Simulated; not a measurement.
A crystal relaxed with r2SCAN has space group I-4 (No. 82) and a = 5.810 Å, c = 10.830 Å.

```csv
atom,site,x,y,z
Cd,2a,0.0000,0.0000,0.0000
Ga,2c,0.0000,0.5000,0.2500
Ga,2b,0.5000,0.5000,0.0000
Xx,8g,0.2721,0.2633,0.1376
```

With r2SCAN the gap is 1.95 eV and direct, at Γ. The HSE06 gap is direct at Γ: 2.40 eV. With PBE the gap is 1.47 eV and direct, at Γ. Meshes: r2SCAN 6×6×6, HSE06 4×4×4, PBE 6×6×6.

Q: Which element is Xx?
A. S
B. O
C. Te
D. Se

A: D. Xx is Se: a 7-atom cell of CdGa2Se4 started from a crystallographic database. Around Cd lie 4 Se at 2.66 Å; around Ga lie 4 Se at 2.42 Å; around Se lie 2 Ga at 2.42 Å and 1 Cd at 2.66 Å.

(Simulation; spin polarisation is off.)

Spin-orbit coupling is left out.

Run times: 5 timed runs behind this needed 65 s to 4.3 min of wall time each (median 2.9 min), on one thread of AMD EPYC 7R13 (Zen 3), plus one NVIDIA H100 GPU for one of the runs. Shared hosts; development build.
